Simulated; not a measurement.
Working through a comparison of functionals at one structure of MnHg3, space group Pm-3m

Computed with the DFT code, driven from Python.

Run as a notebook:

```python
import warnings

import dft
from tabulate import tabulate

warnings.simplefilter("ignore", dft.DeckWarning)
```

```python
crystal = (
    dft.Lattice.from_parameters(4.41785, 4.41785, 4.41785, alpha=90.0, beta=90.0, gamma=90.0)
    .atom("Mn", (0.0, 0.0, 0.0))
    .atom("Hg", (0.5, 0.0, 0.5))
    .atom("Hg", (0.0, 0.5, 0.5))
    .atom("Hg", (0.5, 0.5, 0.0))
    .moments(Mn=5.2)
)
```

```python
calculation = (
    crystal.calculation()
    .basis(470)
    .kpoints(5, 5, 5)
    .occupations("methfessel_paxton", width=0.01)
    .spin("collinear")
    .mixing("anderson", preconditioner="resta")
    .stress()
)
```

```python
rows = []
for value in ["blyp", "rpbe", "pbesol", "lda"]:
    rep = calculation.functional(value).run(threads=1).report
    rows.append((value, rep["free_energy_ev"] / len(rep["lattice"]["sites"]), rep["n_iterations"], sum(rep["stress_gpa"][i][i] for i in range(3)) / 3, rep["magnetization_mub"], rep["n_kpoints"]))

print(tabulate(rows, headers=["functional", "F/atom (eV)", "iterations", "P (GPa)", "moment (muB)", "k-points"], floatfmt=".4f", tablefmt="simple"))
```

    functional      F/atom (eV)    iterations    P (GPa)    moment (muB)    k-points
    ------------  -------------  ------------  ---------  --------------  ----------
    blyp            -11356.7817            15     4.9067          3.9120          10
    rpbe            -11346.6251            15     2.6034          4.2960          10
    pbesol          -11217.8986            15    -4.9933          4.2960          10
    lda             -11101.7203            16    -8.5394          3.9063          10

From lowest to highest: LDA (-8.5 GPa), PBEsol (-5.0 GPa), RPBE (2.6 GPa) and BLYP (4.9 GPa). At a fixed cell a lower pressure usually means a smaller equilibrium volume, so LDA prefers the smallest cell and BLYP the largest.

Reading the output:
- Other magnetic orders than the one started from may lie lower.
- BLYP can be off by several per cent in the lattices of metals, and by several GPa in the pressure at a fixed cell.
- The mesh is modest for a metal, so energies can be off by several to tens of meV an atom and pressures by half a GPa or more; differences at equal mesh fare better.
- The overall sign of a collinear moment is arbitrary, and semilocal functionals can give small moments to compounds that are paramagnetic.
- Pressure is positive in compression.
- Spin-orbit coupling, which matters for elements this heavy, is left out.
- The structure comes from a database of computed cells and needn't be a stable or known phase.
- Total energies of different functionals can't be compared; pressures, moments and gaps at this one structure can.
- It ran for 31 s on 1 thread of Arm Neoverse V2 (shared host), peak memory 0.47 GiB.
